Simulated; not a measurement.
A relaxed cell of AlFe3 is given with its symmetry left out. It was relaxed at this level from a Materials Project cell.

All numbers below come from DFT PBE, scalar-relativistic, plane waves, PAW. Cutoff 420 eV, Γ-centred mesh, Gaussian smearing, collinear spin.

```yaml
crystal:
  lattice:
    - [0.00000, 2.86967, 2.86967]
    - [2.86967, 0.00000, 2.86967]
    - [2.86967, 2.86967, 0.00000]
  atoms:
    - { symbol: Al, position: [0.00000, 0.00000, 0.00000] }
    - { symbol: Fe, position: [0.50000, 0.50000, 0.50000] }
    - { symbol: Fe, position: [0.25000, 0.25000, 0.25000] }
    - { symbol: Fe, position: [0.75000, 0.75000, 0.75000] }
```

Formation energies are uncorrected and refer to the elements' standard structures at the same level.

**Question.** Find its symmetry and describe it.

**Answer.** Fm-3m (No. 225), the BiF3 (D0_3) type. Conventional cell: a = 5.739 Å. Al is surrounded by 8 Fe at 2.49 Å and 6 Fe at 2.87 Å; Fe on a site of symmetry m-3m is surrounded by 8 Fe at 2.49 Å and 6 Al at 2.87 Å; Fe on a site of symmetry -43m is surrounded by 4 Al at 2.49 Å, 4 Fe at 2.49 Å and 6 Fe at 2.87 Å.

**Question.** How far does it lie from the elements in energy?

**Answer.** −0.19 eV/atom. It lies below the elements, which doesn't yet make it stable against other compounds or structures.

**Question.** Is it a metal?

**Answer.** Yes, bands cross the Fermi level on the 14×14×14 mesh.

**Question.** Which magnetic moments does it keep?

**Answer.** 1.49 μB per atom net, the space between the atoms included; by site: Fe 2.4, 1.9 (×2) μB.

The last run used collinear spin, a 14×14×14 mesh for its 4-atom cell and Gaussian smearing of 0.10 eV. Another magnetic order may lie lower. Symmetry constrained the relaxation, so the result can be a saddle point.

Wall-clock times with 4 atoms in the input, where recorded: PBE single point, 9.7 s; PBE cell relaxation, 3.4 min. They ran on one thread of Intel Xeon at 2.7 GHz. Launch command: `dft run input.yaml --threads 1 --pin off --max-ram 2560MiB --backend cpu --events-out ev --progress --plain --runs-dir out`. Each time covers all that its run computed. The hosts were shared with other jobs. The program was a development build.
